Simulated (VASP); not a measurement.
Crystal: BPO4.

```xyz
6
Lattice="-2.1660 2.1660 3.3200 2.1660 -2.1660 3.3200 2.1660 2.1660 -3.3200" Properties=species:S:1:pos:R:3 pbc="T T T"
P     0.0000    0.0000    0.0000
O     3.2057    0.5978   -0.8698
O     1.5682    1.0397    4.1898
O    -1.0397    1.5682    2.4502
O     0.5978    1.1263    0.8698
B     0.0000    2.1660    1.6600
```

| Property | Result |
| --- | --- |
| Program | VASP 6.6.1 |
| Task | relaxation of cell and atoms |
| Functional | PW91 |
| Potentials or basis | VASP PAW PBE potentials, release 64 (P, O, B) |
| Cutoff | 600 eV |
| k mesh | 9 × 9 × 9 |
| Occupations | fermi-dirac, width 0.05 eV |
| Spin | no spin polarisation |

At the start: pressure 6.9 GPa; volume 10.38 Å³/atom.

Task: How do energy, volume and symmetry change on relaxing?

Result: Over 22 steps the energy falls by 19.9 meV/atom and the volume is 11.00 Å³/atom (+5.9 %); space group I-4 (No. 82, to 0.05 Å).

Step by step:
| step | energy change (eV) | largest force (eV/Å) | pressure (GPa) | volume (Å³) |
| --- | --- | --- | --- | --- |
| 1 | 0.0000 | 1.4234 | 6.89 | 62.30 |
| 2 | 0.1614 | 2.5695 | -3.35 | 66.42 |
| 3 | -0.0999 | 0.3309 | 2.16 | 63.78 |
| 4 | -0.0999 | 0.3072 | 2.25 | 63.75 |
| 5 | -0.0968 | 0.4877 | -2.97 | 65.20 |
| 6 | -0.1072 | 0.1873 | -0.20 | 64.40 |
| 7 | -0.1116 | 0.1224 | -0.04 | 64.55 |
| 8 | -0.1142 | 0.0801 | 0.21 | 64.79 |
| 9 | -0.1157 | 0.0642 | 0.23 | 64.97 |
| 10 | -0.1181 | 0.1136 | 0.28 | 65.51 |
| 11 | -0.1187 | 0.0134 | -0.01 | 65.67 |
| 12 | -0.1188 | 0.0392 | -0.10 | 65.72 |
| 13 | -0.1188 | 0.0350 | -0.10 | 65.71 |
| 14 | -0.1189 | 0.0352 | -0.07 | 65.74 |
| 15 | -0.1191 | 0.0408 | 0.02 | 65.85 |
| 16 | -0.1189 | 0.0622 | 0.17 | 66.06 |
| 17 | -0.1192 | 0.0463 | 0.06 | 65.91 |
| 18 | -0.1192 | 0.0506 | 0.06 | 65.97 |
| 19 | -0.1192 | 0.0168 | 0.06 | 65.94 |
| 20 | -0.1193 | 0.0088 | -0.03 | 65.97 |
| 21 | -0.1193 | 0.0082 | -0.09 | 65.99 |
| 22 | -0.1193 | 0.0018 | -0.04 | 65.98 |

Final structure:
```
P O B
1.0
    -2.21776    2.21776    3.35346
     2.21776   -2.21776    3.35346
     2.21776    2.21776   -3.35346
P O B
1 4 1
Direct
  0.00000 0.00000 0.00000
  0.00396 0.61463 0.87237
  0.86841 0.99604 0.61067
  0.74226 0.13159 0.12763
  0.38537 0.25774 0.38933
  0.75000 0.25000 0.50000
```

Caveat: the PAW data sets were made with another functional, which shifts forces and pressure a little.

The PW91 cell relaxation behind this (6 atoms in its input) took 33 min of wall time on one MPI rank of Intel Xeon Platinum 8488C (Sapphire Rapids). Launch command: `mpirun -np 1 vasp_std > vasp.out`. The host was shared with other jobs, which can slow a run.
